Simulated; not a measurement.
# What DFT gives for ZrMo2

```yaml
crystal:
  lattice:
    - [0.00000, 3.80335, 3.80335]
    - [3.80335, 0.00000, 3.80335]
    - [3.80335, 3.80335, 0.00000]
  atoms:
    - { symbol: Zr, position: [0.00000, 0.00000, 0.00000] }
    - { symbol: Zr, position: [0.25000, 0.25000, 0.25000] }
    - { symbol: Mo, position: [0.62500, 0.62500, 0.62500] }
    - { symbol: Mo, position: [0.12500, 0.62500, 0.62500] }
    - { symbol: Mo, position: [0.62500, 0.62500, 0.12500] }
    - { symbol: Mo, position: [0.62500, 0.12500, 0.62500] }
```

Level: r2SCAN, no spin polarisation; 500 eV; 6×6×6 Γ-centred mesh; fermi-dirac occupations (width 0.0402 eV); the program, fixed geometry.

(1) What happens at the Fermi level?

(2) Which element gives electrons and which takes them?

(3) Are the atoms at rest?

(4) Is it stable against the elements?

Origin: a database entry at a rescaled volume.

## Answers

(1) It is a metal, with about 3.5 states/eV a cell as the mean within 0.25 eV of the Fermi level, mostly Mo d (57 %) and Zr d (29 %).

(2) Bader charges in e: Zr +1.43, Mo -0.72. In the mean Zr gives up most and Mo takes most.

(3) The forces vanish by the symmetry of the sites.

(4) -0.14 eV an atom against the elements' usual phases (free molecules for gases, crystals otherwise, with no correction for O₂ or N₂), so it is bound against them; other compounds may still compete. Relaxing would lower it.

The run behind this (6 atoms in its input) took 52 s (wall time) on one thread (processor not recorded). The program was a development build.
